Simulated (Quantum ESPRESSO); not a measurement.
**CdTe under changes of volume**

One of the cells (35.334 Å³/atom); the others are scaled copies at fixed shape and fractional positions:

```
Te Cd
1.0
     4.63327    0.00000    0.00000
    -2.31663    4.01253    0.00000
     0.00000    0.00000    7.60243
Te Cd
2 2
Cartesian
  2.3166 1.3375 6.6494
  0.0000 2.6750 2.8481
  2.3166 1.3375 3.8040
  0.0000 2.6750 0.0028
```

Measurements of this composition are mostly on another form, of space group No. 216.

- Program: Quantum ESPRESSO 7.5
- Functional: PBEsol
- Potentials or basis: GBRV 1.5 PBEsol
- Cutoff: 612 eV
- Density cutoff: 4898 eV
- k mesh: 7 × 7 × 4
- Occupations: fermi-dirac, width 0.05 eV
- Spin: no spin polarisation

```tsv
volume (Å³/atom)	energy over the lowest point (meV/atom)	pressure (GPa)	gap on the mesh (eV)
33.214	?	?	?
33.921	0.64	0.6	0.70
34.628	0.00	-0.3	0.64
35.334	2.96	-1.1	0.58
36.041	9.14	-1.7	0.52
36.748	18.16	-2.4	0.46
37.454	29.69	-2.9	0.41
```

Problem. What does the run at 33.214 Å³/atom give?

Solution. Energy over the lowest point 5.37 meV/atom; pressure 1.6 GPa; gap on the mesh 0.76 eV.

Worked out: A Birch-Murnaghan fit of order 3 (a polynomial in V^(-2/3)) to the other rows has its minimum at 34.39 Å³/atom with B0 = V·E''(V) = 41 GPa and B' = 4.8 at fixed shape and positions, which overstates the stiffness. It gives 5.36 meV/atom at 33.214 Å³/atom, against the run's 5.37, and -dE/dV = 1.6 GPa, against 1.6. A straight line through the other rows of the gap, of slope -2.96 eV per unit of ln V (its deformation potential), extrapolates to 0.76 eV, against the run's 0.76.

Energies are extrapolated to zero smearing.

Caveats: spin-orbit coupling is left out, which moves the levels of the heavy elements.

Cost: 7 timed runs behind this (PBEsol single point; inputs of 4 atoms) took 27 to 40 s of wall time each (median 35 s), on 2 MPI ranks of Intel Xeon 6975P-C (Granite Rapids). Launch command: `OMP_NUM_THREADS=1 mpirun -n 2 pw.x -nk 2 -in pw.in > pw.out`. The hosts were shared, so the times are rough.
